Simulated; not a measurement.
**Energy, volume and coordination in TiSe2**

Theory: DFT PBE, scalar-relativistic, plane waves, PAW. Settings: cutoff 420 eV, Γ-centred meshes spaced at most about 0.3 Å⁻¹, and about 0.25 Å⁻¹ or finer for metals (2π included), Gaussian smearing. Spin is collinear in cells that carry moments; the others ran without spin or lost their moments.

These are static total energies at zero pressure. Rows are sorted by volume; energies count from the lowest form computed. Coordination counts Se atoms around Ti (those within 1.25 times the shortest such distance or 1.15 times the sum of covalent radii). The table shows 5 of 11 forms computed.

| row | form | source | atoms | coordination | V (Å³/atom) | gap on mesh (eV) | moments | ΔE (meV/atom) |
| --- | --- | --- | --- | --- | --- | --- | --- | --- |
| 1 | fluorite type, Fm-3m | invented | 3 | Ti 8 | 21.3 | 0 | parallel, 0.3 μB | ? |
| 2 | P4/mmm | invented | 3 | Ti 6 | 22.2 | 0 | none | 382 |
| 3 | cadmium iodide type, P-3m1 | Materials Project, matches COD | 3 | Ti 6 | 24.2 | 0 | none | 0 |
| 4 | 2H molybdenite type, P6_3/mmc | invented | 6 | Ti 6 | 25.0 | 0.27 | none | 119 |
| 5 | cadmium chloride type, R-3m | invented | 3 | Ti 6 | 25.5 | 0 | none | 2 |

The cell of row 1:

```cif
data_structure
_symmetry_space_group_name_H-M 'P 1'
_symmetry_Int_Tables_number 1
_cell_length_a 4.4846
_cell_length_b 4.4846
_cell_length_c 4.4846
_cell_angle_alpha 60.000
_cell_angle_beta 60.000
_cell_angle_gamma 60.000
_cell_volume 63.78
loop_
_atom_site_label
_atom_site_type_symbol
_atom_site_fract_x
_atom_site_fract_y
_atom_site_fract_z
_atom_site_occupancy
Ti1 Ti 0.00000 0.00000 0.00000 1
Se1 Se 0.25000 0.25000 0.25000 1
Se2 Se 0.75000 0.75000 0.75000 1
```

Task: How far above the lowest form does the open row lie?

Result: 0.42 eV/atom, which puts it above row 2, the highest in the table. Counting Se atoms around Ti, row 1 has Ti 8 and the lowest form (row 3) has Ti 6.

The lowest form is a structure that the Crystallography Open Database (COD) lists.

Weakly bound directions are ill-defined at this level, which has no dispersion term (P-3m1, R-3m, P6_3/mmc), and this can change margins and order among such cells. Kohn–Sham gaps at this level usually fall short of measured ones. The zero gap of P-3m1, R-3m, P4/mmm, Fm-3m may come from the functional, which often closes small gaps. Another magnetic order may lie lower. Cells relaxed within their symmetry can be saddle points. Some types were kept out of the candidates beforehand, so the set may lack a known form.
